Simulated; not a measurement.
## ZnCu: what changed settings do

All trials start from this input:

```yaml
crystal:
  lattice:
    - [2.92055392, 0.0, 0.0]
    - [0.0, 2.92055392, 0.0]
    - [0.0, 0.0, 2.92055392]
  atoms:
    - { symbol: Zn, position: [0.5, 0.5, 0.5] }
    - { symbol: Cu, position: [0.0, 0.0, 0.0] }
basis:
  ecutwfc: 420
kpoints:
  mp_grid: { grid: [6, 6, 6] }
hamiltonian:
  xc: pbe
scf:
  occupations: { method: gaussian, width: 0.1 }
output:
  forces: true
  stress: true
  eigenvalues: true
```

Command:

```bash
dft run input.yaml --threads 1 --pin off --max-ram 1331MiB --backend cpu --events-out ev --progress --plain --runs-dir out
```

The run converges in 6 SCF iterations on 20 irreducible k-points: pressure 6.18 GPa, no gap.

These settings were drawn at random to show what each does; none of the numbers is a converged property of the crystal. Each trial's input is given as a difference from the reference's; energies are extrapolated to zero smearing where there is one, and pressure is positive in compression. Charged cells sit in a uniform background, and their pressures hang on that convention.

Question: Trial 1:

```diff
+total_charge: -0.1
 basis:
-  ecutwfc: 420
+  ecutwfc: 500
+  precision: f64
 kpoints:
-  mp_grid: { grid: [6, 6, 6] }
+  mp_grid: { kspacing: 0.68 }
 hamiltonian:
-  xc: pbe
+  xc: r2scan
+  dispersion: none
 scf:
-  occupations: { method: gaussian, width: 0.1 }
+  occupations: { method: tetrahedron }
+  max_iter: 80
+  convergence: { dr2_threshold: "1e-5 eV" }
```

What does the program give?

Answer: The run converges in 7 SCF iterations on 10 irreducible k-points: pressure -2.17 GPa (with the neutralising background of the charged cell), no gap. It warns that the printed bands weren't solved further after the SCF; that the SCF threshold is loose for the forces; that the SCF threshold is loose for the stress; that forces and stress under tetrahedra may miss the energy's slope.

Question: Trial 2:

```diff
 scf:
-  occupations: { method: gaussian, width: 0.1 }
+  occupations: { method: tetrahedron }
```

How does this run end?

Answer: The run converges in 7 SCF iterations on 20 irreducible k-points: energy 51.7 meV per atom below the reference, pressure 5.44 GPa, no gap. It warns that the printed bands weren't solved further after the SCF; that forces and stress under tetrahedra may miss the energy's slope.

Question: Trial 3:

```diff
 crystal:
   atoms:
-    - { symbol: Zn, position: [0.5, 0.5, 0.5] }
-    - { symbol: Cu, position: [0.0, 0.0, 0.0] }
+    - { symbol: Zn, position: [0.576, 1.162, 1.148] }
+    - { symbol: Cu, position: [0.076, 0.662, 0.648] }
 basis:
-  ecutwfc: 420
+  ecutwfc: 460
 kpoints:
-  mp_grid: { grid: [6, 6, 6] }
+  mp_grid: { grid: [3, 5, 1], shift: [0.25, 0.25, 0.25] }
+  band_path: { path: ["Γ", Z9, X], npoints: 5 }
 hamiltonian:
-  xc: pbe
+  xc: rpbe
+  hubbard:
+    sites: [{ species: Cu, l: d, u: 8.9, j: 1.0 }]
+    projectors: atomic
 scf:
+  max_iter: 300
```

What does the program give?

Answer: The program refuses the input:

```text
Error: YAML parse error: error: line 13 column 22: kpoints.band_path.path[1]: unknown high-symmetry label `Z9` — for an off-label point use a fractional reciprocal coordinate `[kx, ky, kz]`, each a number such as 0.5 or 1/3
```

Next try, with these keys changed back:

```diff
 kpoints:
-  band_path: { path: ["Γ", Z9, X], npoints: 5 }
```

The run converges in 9 SCF iterations on 15 irreducible k-points: pressure 12.91 GPa, no gap. It warns that the count of filled bands differs between k-points; that the mesh lowers the symmetry. Under a U the state reached may not be the lowest.

Question: Trial 4:

```diff
 crystal:
+  symmetry: { detect: true }
 kpoints:
-  mp_grid: { grid: [6, 6, 6] }
+  mp_grid: { grid: [2, 2, 2], shift: [0.5, 0.5, 0] }
 hamiltonian:
+  hubbard: { sites: [{ species: Cu, l: d, u_eff: 7.0 }] }
 scf:
+  lower_state_search: "off"
```

What happens?

Answer: The run converges in 9 SCF iterations on 2 irreducible k-points: pressure 9.40 GPa, no gap. It warns that the count of filled bands differs between k-points; that the mesh lowers the symmetry.

Question: Trial 5:

```diff
 scf:
-  occupations: { method: gaussian, width: 0.1 }
+  occupations: { method: cold, width: 0.39 }
```

What happens?

Answer: The run converges in 7 SCF iterations on 20 irreducible k-points: energy 1.13 meV per atom below the reference, pressure 6.15 GPa, no gap.

Question: Trial 6:

```diff
 crystal:
   atoms:
-    - { symbol: Zn, position: [0.5, 0.5, 0.5] }
-    - { symbol: Cu, position: [0.0, 0.0, 0.0] }
+    - { symbol: Zn, position: [0.767, 0.977, 0.893] }
+    - { symbol: Cu, position: [0.267, 0.477, 0.393] }
 hamiltonian:
-  xc: pbe
+  xc: blyp
 scf:
-  occupations: { method: gaussian, width: 0.1 }
+  occupations: { method: tetrahedron_uncorrected }
+  max_iter: 95
+relax:
+  adjacent_minimum: "off"
+  max_steps: 2
+  f_tol: 0.001
+  cell: {}
```

What happens?

Answer: It warns that forces under tetrahedra are unreliable. The run stops unconverged after 18 SCF iterations:

```text
Error: variable-cell relaxation did not converge after 2 steps: max|allowed force component| = 3.96e-25 eV/Å (threshold 1.0e-3), largest principal stress residual = 5.72e0 GPa on the free part of the cell (threshold 5.0e-2). Raise `relax.max_steps` over both its present limit and 2 …
```

Next try, with these keys changed back:

```diff
-relax:
-  adjacent_minimum: "off"
-  max_steps: 2
-  f_tol: 0.001
-  cell: {}
```

The run converges in 8 SCF iterations on 20 irreducible k-points: pressure 14.05 GPa, no gap. It warns that the printed bands weren't solved further after the SCF.

Question: Trial 7:

```diff
 basis:
-  ecutwfc: 420
+  ecutwfc: "21 Ry"
 kpoints:
-  mp_grid: { grid: [6, 6, 6] }
+  mp_grid: { grid: [1, 2, 1], shift: [0.5, 0.5, 0] }
 hamiltonian:
-  xc: pbe
+  xc: hf
 scf:
-  occupations: { method: gaussian, width: 0.1 }
+  occupations: { method: gaussian, width: 0.49 }
+  lower_state_search: "off"
+  eigensolver: { real_solve: false }
+  max_iter: 100
 output:
-  stress: true
+  stress: false
```

How does this run end?

Answer: The run converges in 43 SCF iterations on 1 irreducible k-point: no gap. It warns that the cutoff lies under the recommended one, 420 eV for these potentials; that the mesh lowers the symmetry.

Question: Trial 8:

```diff
 basis:
+  precision: f64
 kpoints:
-  mp_grid: { grid: [6, 6, 6] }
+  mp_grid: { grid: [4, 4, 4] }
 scf:
+  eigensolver: { mixed_precision: false }
+  max_iter: 81
+magnetization:
+  spin_polarized: true
+  initial_magnetization: 5.0
+  spin_locking: { lock_magnetization: hard }
```

How does this run end?

Answer: The run converges in 31 SCF iterations on 13 irreducible k-points: energy 8.61 eV per atom above the reference, pressure 89.56 GPa, no gap, cell moment 5.00 μB. It warns that the SCF threshold is loose for the stress.

Timing: 10 of the runs behind this (inputs of 2 atoms; 1 unconverged or failed) lasted 1.7 to 31 s of wall time each (median 2.8 s), on one thread (processor not recorded). Of these: PBE single point (4 runs), 1.7 to 31 s each; BLYP single point, 2.2 s; PBE+U single point, 2.5 s; RPBE+U single point, 3 s; r2SCAN single point, 4.5 s. Each time covers all that its run computed. The program was a development build.
